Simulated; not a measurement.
## InRh under changes of volume

One of the cells (16.323 Å³/atom); the others are scaled copies at fixed shape and fractional positions:

```
In Rh
1.0
     3.19600    0.00000    0.00000
     0.00000    3.19600    0.00000
     0.00000    0.00000    3.19600
In Rh
1 1
Direct
  0.50000 0.50000 0.50000
  0.00000 0.00000 0.00000
```

```yaml
Program: an electronic-structure code
Functional: LDA
Potentials_or_basis: built-in PAW
Cutoff: "420 eV (not typed: the program's choice for these potentials)"
k_mesh: 8 × 8 × 8
Occupations: fermi-dirac, width 0.05 eV
Spin: no spin polarisation
```

| volume (Å³/atom) | energy over the lowest point (meV/atom) | pressure (GPa) |
| --- | --- | --- |
| 15.343 | 7.13 | 5.8 |
| 15.670 | 0.00 | 1.4 |
| 15.996 | 1.25 | -2.5 |
| 16.323 | 9.85 | -5.9 |
| 16.649 | 24.94 | -8.8 |
| 16.976 | ? | ? |
| 17.302 | 71.43 | -13.8 |

Q: What does the run at 16.976 Å³/atom give?

A: Energy over the lowest point 45.68 meV/atom; pressure -11.4 GPa.

Worked out: A Birch-Murnaghan fit of order 3 (a polynomial in V^(-2/3)) to the other rows has its minimum at 15.78 Å³/atom with B0 = V·E''(V) = 190 GPa and B' = 5.2. It gives 45.72 meV/atom at 16.976 Å³/atom, against the run's 45.68, and -dE/dV = -11.5 GPa, against -11.4.

Energies are extrapolated to zero smearing.

Caveats: the PAW data sets come from PBE, with cores solved anew for the run's functional, which leaves a small shift of forces and pressure.

Run times: 7 timed runs behind this (LDA single point; inputs of 2 atoms) took 2.5 to 4.5 s of wall time each (median 3.6 s), on 2 threads of Intel Xeon at 2.5 GHz (Skylake/Cascade Lake). Launch command: `dft run input.yaml --threads 2 --pin off --max-ram 5632MiB --backend cpu --events-out ev --progress --plain --runs-dir out`. The hosts were shared with other jobs. The program was a development build.
